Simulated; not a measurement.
Input and command of a plane-wave DFT calculation:

```yaml
crystal:
  lattice:
    - [3.239, 0.0, 0.0]
    - [0.0, 3.239, 0.0]
    - [0.0, 0.0, 3.239]
  atoms:
    - { symbol: Hf, position: [0.0, 0.0, 0.0] }
    - { symbol: Os, position: [0.5, 0.5, 0.5] }
basis:
  ecutwfc: 420
kpoints:
  mp_grid: { grid: [14, 14, 14] }
hamiltonian:
  xc: pbe
scf:
  occupations: { method: gaussian, width: 0.1 }
output:
  forces: true
  stress: true
  eigenvalues: true
  populations: true
```

```bash
dft run input.yaml --threads 1 --pin off --max-ram 2560MiB --backend cpu --events-out ev --progress --plain --runs-dir out
```

Processor: Intel(R) Xeon(R) Processor @ 2.50GHz (Skylake/Cascade Lake), 1 thread, on a host shared with other jobs.

Task: How long does it run, and how much memory does it take?

Result: About 15 s on 1 thread of Intel(R) Xeon(R) Processor @ 2.50GHz (Skylake/Cascade Lake) (shared host), peak memory 0.41 GiB. It solves 26 bands at 120 k points (the mesh reduced by the symmetry that the task leaves, which can be less than the crystal's) with about 691 plane waves, in 6 SCF iterations.
